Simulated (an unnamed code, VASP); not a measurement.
## Zr5O8 (a cell with a defect) in VASP and in the unnamed code

```
Zr O
1.0
     5.09000    0.00000    0.00000
     0.00000    5.09000    0.00000
     0.00000    0.00000    5.09000
Zr O
5 8
Direct
  0.00509 0.99714 0.99899
  0.51200 0.50485 0.99910
  0.49949 0.00577 0.49904
  0.00932 0.49697 0.49903
  0.01404 0.49428 0.99902
  0.26253 0.25064 0.24382
  0.75910 0.74587 0.74972
  0.75912 0.74589 0.24836
  0.26256 0.25065 0.75425
  0.75934 0.24935 0.75117
  0.26308 0.74454 0.24708
  0.26309 0.74453 0.75099
  0.75935 0.24935 0.24689
```

Alike in both runs: functional PBEsol; k mesh 2 × 2 × 2; occupations gaussian, width 0.02 eV; no spin polarisation.

The unnamed code relaxed the structure, and its values are those at the end. VASP's run is a single point on that final structure, the one shown.

|  | VASP | unnamed code |
| --- | --- | --- |
| version | VASP 6.6.1 | unnamed code |
| potentials or method | VASP PAW PBE potentials, release 64 (Zr_sv, O) | scalar-relativistic, plane waves, PAW |
| plane-wave cutoff (eV) | 520 | 420 |
| valence electrons in the cell | 108 | 108 |

```csv
,VASP,unnamed code,unnamed code less VASP
rms of the force components (eV/Å),0.012,0.002,-0.0099
```

The functional is the same, so the differences come from potentials, cutoffs and numerics.

Caveats: the k mesh is coarse (spacing up to 0.62 Å⁻¹), so the values aren't converged; the PAW data sets were made with another functional, which shifts forces and pressure a little (VASP).

How long it took:

|  | VASP | unnamed code |
| --- | --- | --- |
| wall time | not given | 53 s |
| run on | 1 core | 1 thread |
| processor | AMD EPYC 9R14 (Zen 4) | Intel Xeon 6975P-C (Granite Rapids) |
| launch command | `mpirun -np 1 vasp_std > vasp.out` | `dft run input.yaml --threads 1 --pin off --max-ram 3072MiB --backend cpu --events-out ev --progress --plain --runs-dir out` |

Each time is that of a single run on a shared host, so it is rough. The unnamed code's time covers its whole relaxation, of 25 steps. The unnamed code was a development build. These times show the scale of the cost.
